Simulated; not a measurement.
CdCl2, 3 atoms in the cell. Symmetry: R-3m, No. 166, trigonal system. The conventional cell has a = 3.850 Å, b = 3.850 Å, c = 17.460 Å, α = 90.00°, β = 90.00°, γ = 120.00°. Cd (site symmetry -3m) has 6 Cl at 2.66 Å as nearest neighbours. Cl (site symmetry 3m) is surrounded by 3 Cd at 2.66 Å. 

```yaml
Program: an electronic-structure code
Task: single point
Functional: PBE
Potentials_or_basis: built-in PAW
Cutoff: "420 eV (not typed: the program's choice for these potentials)"
k_mesh: 8 × 8 × 8
Occupations: fermi-dirac, width 0.05 eV
Spin: no spin polarisation
```

Potentials or basis: built-in PAW.

Launch:

```bash
$ dft run input.yaml --threads 2 --pin off --max-ram 5120MiB --backend cpu --events-out ev --progress --plain --runs-dir out
```

Hardware: 2 threads of Intel(R) Xeon(R) Processor @ 2.70GHz (shared host).

**Question.** Estimate the wall time of this run.

**Answer.** Run time: 2.9 s on 2 threads of Intel(R) Xeon(R) Processor @ 2.70GHz, on a shared host, peak memory 0.41 GiB. Counts: scf iterations 6, plane waves 1465, k points 65, bands 21.
